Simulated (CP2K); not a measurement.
Runs of CP2K 2026.2 on Te2Au. Symmetry: C2/m, No. 12, monoclinic system. Conventional cell: a = 7.195 Å, b = 4.415 Å, c = 5.070 Å, α = 90.00°, β = 90.04°, γ = 90.00°. Au (site symmetry 2/m) has 6 Te at 2.67 to 2.98 Å as nearest neighbours. Around Te (site symmetry m) lie 3 Au at 2.67 to 2.98 Å. 

| task | level | potentials or basis | cell | k mesh | smearing | EPS_DEFAULT | k points reduced by the point group | NGRIDS | points a segment of the path (NPOINTS) | bands added on the path | gap on the mesh (eV) | pressure (GPa) | largest force (eV/Å) |
| --- | --- | --- | --- | --- | --- | --- | --- | --- | --- | --- | --- | --- | --- |
| band structure | r2SCAN | POTENTIAL_UZH Au GTH-SCAN-q11, Te GTH-SCAN-q6; TZVP-MOLOPT-SCAN-GTH basis | as given | 7 × 7 × 5 | fermi-dirac 0.05 eV | 1.0E-10 | yes | 4 | 8 | 2 | none | 0.9 | (c) |
| band structure | TASK | POTENTIAL_UZH Au GTH-SCAN-q11, Te GTH-SCAN-q6; TZVP-MOLOPT-SCAN-GTH basis | as given | 7 × 7 × 5 | fermi-dirac 0.01 eV | 1.0E-9 | yes | 5 | 10 | 2 | none | 1.9 | (a) |
| band structure | LDA | GTH_POTENTIALS Au GTH-PADE-q11, Te GTH-PADE-q6; TZVP-MOLOPT-PBE-GTH basis | as given | 7 × 7 × 5 | fermi-dirac 0.05 eV | 1.0E-10 | yes | 5 | 6 | 6 | none | (b) | 0.26 |
| band structure | SCAN | POTENTIAL_UZH Au GTH-SCAN-q11, Te GTH-SCAN-q6; TZVP-MOLOPT-SCAN-GTH basis | as given | 7 × 7 × 5 | fermi-dirac 0.1 eV | 1.0E-9 | yes | 5 | 6 | 2 | none | 0.7 | 0.25 |
| relaxation of cell and atoms | LDA | GTH_POTENTIALS Au GTH-PADE-q11, Te GTH-PADE-q6; TZVP-MOLOPT-PBE-GTH basis | relaxed | 6 × 6 × 4 | fermi-dirac 0.1 eV | 1.0E-9 | - | 4 | - | - | none | 0.0 | 0.02 |

Alike in all rows: no spin polarisation.

Q: Estimate the missing entries.

A: (a) 0.33; (b) -2.2; (c) 0.27.

Caveats: the basis of atomic orbitals isn't converged, which shifts pressures, moduli and gaps; the potentials were made for another functional, which shifts forces and pressure (some runs).

A k mesh can miss the band edges, and the runs leave out spin-orbit coupling on Au, Te.

A gap of «none» marks a metal or a gap under the smearing width.

Not every run made on this cell is shown here.

Wall times with 3 atoms in the input: LDA band structure, 34 s; TASK band structure, 1.7 min; SCAN band structure, 1.8 min; r2SCAN band structure, 1.9 min; LDA cell relaxation, 4.3 min. They ran on one thread of Arm Neoverse N1 or Arm Neoverse V2. Launch command of the longest: `OMP_NUM_THREADS=1 cp2k.psmp -i te2au_vcrelax.inp -o te2au_vcrelax.out`. Each time covers all that its run computed. The hosts were shared, so the times are rough.
